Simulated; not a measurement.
A 3-atom cell of K₂Se started from a crystallographic database, relaxed with r2SCAN in a PAW code. The symmetry is Fm-3m (No. 225, cubic); conventional cell a = 7.681 Å, 37.76 Å³ an atom. Around K lie 4 Se at 3.33 Å; around Se lie 8 K at 3.33 Å. The values are computed, non-magnetic.

```
K Se
1.0
     0.00000    3.84048    3.84048
     3.84048    0.00000    3.84048
     3.84048    3.84048    0.00000
K Se
2 1
Cartesian
  1.9202 1.9202 1.9202
  5.7607 5.7607 5.7607
  0.0000 0.0000 0.0000
```

Calculated gaps on this cell:
```
       level  k mesh  gap (eV)  edges  least direct gap (eV)
         LDA   6×6×6      1.89  X → Γ                   2.03
         PBE   6×6×6      2.15  X → Γ                   2.28
     PBE+SOC   6×6×6      2.05  X → Γ                   2.19
      r2SCAN   6×6×6      2.54  X → Γ                   2.68
       HSE06   4×4×4      3.01  X → Γ                   3.13
   HSE06+SOC   4×4×4      2.91  X → Γ                   3.02
    DDH-PBE0   4×4×4      4.02  U → Γ                   4.14
        PBE0   4×4×4      3.69  U → Γ                   3.80
     r2SCAN0   4×4×4      3.87  U → Γ                   3.98
Hartree-Fock   4×4×4      8.45  U → Γ                   8.55
```

Question: What do measurements give for lattice constant a, and how far off are the calculations?

Answer:
Set against measured values:
- Lattice constant a, measured 7.692 Å: PBE 7.745 (+0.7 %), r2SCAN 7.681 (-0.1 %), PBEsol 7.604 (-1.1 %), LDA 7.458 (-3.0 %), HSE06 7.704 (+0.2 %). Source: 0.7692 nm (cubic lattice constant; a printed reference work on crystal structures of fluorite and antifluorite compounds).
The calculated lattice is static; the measured one holds thermal expansion and zero-point motion. Reports marked as nanostructured, strained, doped, implanted or mixed samples, and transport gaps, were set aside.

Only the levels marked +SOC include spin-orbit coupling.

The meshes of the hybrids are coarse, so their gaps aren't converged to the digits shown.

Run times: 19 timed runs behind this needed 2.8 s to 7.8 min of wall time each (median 87 s), on 2 threads of Arm Neoverse N1. Among them: LDA single point (3 atoms), 2.8 s; PBEsol relaxation (3 atoms), 7.7 s; PBE relaxation (3 atoms), 8.1 s; PBEsol phonon run, 87 s; HSE06 single point (3 atoms), 1.7 min; r2SCAN0 single point (3 atoms), 2.3 min. Launch command: `dft run input.yaml --threads 2 --pin off --max-ram 2211MiB --backend cpu --events-out ev --progress --plain --runs-dir out`. This isn't a like-for-like benchmark. The hosts were shared, so the times are rough. The program was a development build.
